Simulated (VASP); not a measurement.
The system is CuI.

```
I Cu
1.0
     4.31000    0.00000    0.00000
    -2.15500    3.73257    0.00000
     0.00000    0.00000    7.09000
I Cu
2 2
Direct
  0.66667 0.33333 0.88500
  0.33333 0.66667 0.38500
  0.66667 0.33333 0.50000
  0.33333 0.66667 0.00000
```

Measurements of this composition are mostly on another form, of space group No. 216.

Base run:

* Program: VASP 6.6.1
* Functional: TB-mBJ
* Potentials or basis: VASP PAW PBE potentials, release 64 (I, Cu)
* Cutoff: 520 eV
* k mesh: 8 × 8 × 4
* Occupations: gaussian, width 0.02 eV
* Spin: no spin polarisation

Its results: band gap on the k mesh 2.16 eV, direct.

Task: The run is repeated on the same cell with these changes: functional from TB-mBJ to r2SCAN. What comes out?

Result: Band gap on the k mesh 1.59 eV, direct.

Caveats: spin-orbit coupling is left out, which moves the levels of the heavy elements.

Time and hardware: of two timed runs behind this (inputs of 4 atoms), the shorter took 8.7 min of wall time and the longer 13 min, on one MPI rank of Intel Xeon Platinum 8259CL (Skylake/Cascade Lake). The hosts were shared with other jobs, which can slow a run.
